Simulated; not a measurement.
## CdAg: what symmetry allows forces and stress to be

```yaml
crystal:
  lattice:
    - [3.27982, 0.00000, 0.00000]
    - [0.00000, 3.40782, -0.03030]
    - [0.00000, -0.03030, 3.33599]
  atoms:
    - { symbol: Cd, position: [0.50000, 0.50436, 0.42505] }
    - { symbol: Ag, position: [0.00000, 0.99564, 0.07495] }
```

Level of theory: DFT PBEsol, scalar-relativistic, plane waves, PAW.

Settings: cutoff 420 eV, Γ-centred mesh 12×12×12 on the computed 2-atom cell, Gaussian smearing of 0.10 eV; no spin polarisation.

This distorted cell has space group Pm, with 2 operations.

Question: Without a calculation: in which directions can each atom feel a force?

Answer: A force must be left unchanged by every operation that keeps its atom in place, so it lies in the space that those operations leave fixed. Atoms that the group maps onto each other feel forces of one size.
```json
{"atom": "Cd1", "site symmetry": "m", "operations at the site": "2", "equivalent to atom": "1", "allowed force (Cartesian)": "in the plane normal to (1.00, 0.00, 0.00)"}
{"atom": "Ag2", "site symmetry": "m", "operations at the site": "2", "equivalent to atom": "2", "allowed force (Cartesian)": "in the plane normal to (1.00, 0.00, 0.00)"}
```

That leaves 4 independent force components of 6, tied by 2 conditions that the forces sum to zero, so 2 remain. A relaxation in this cell that keeps the symmetry moves the atoms in these directions alone.

Question: And the stress tensor?

Answer: It must be invariant under the point group, which leaves 4 independent components: xz, xy vanish.

Question: Do the computed values obey this?

Answer: Yes. Forces (eV/Å):
```
Cd1  0.000 -0.066  1.581
Ag2  0.000  0.066 -1.581
```

Stress (GPa, compression positive, xx yy zz yz xz xy): 8.31 8.48 0.03 0.04 0.00 0.00. The program imposes the same operations on density, forces and stress, so this confirms the analysis and is no independent test of the calculation.

The PBEsol single point behind this (2 atoms in its input) took 56 s (wall time) on one thread (processor not recorded). The program was a development build.
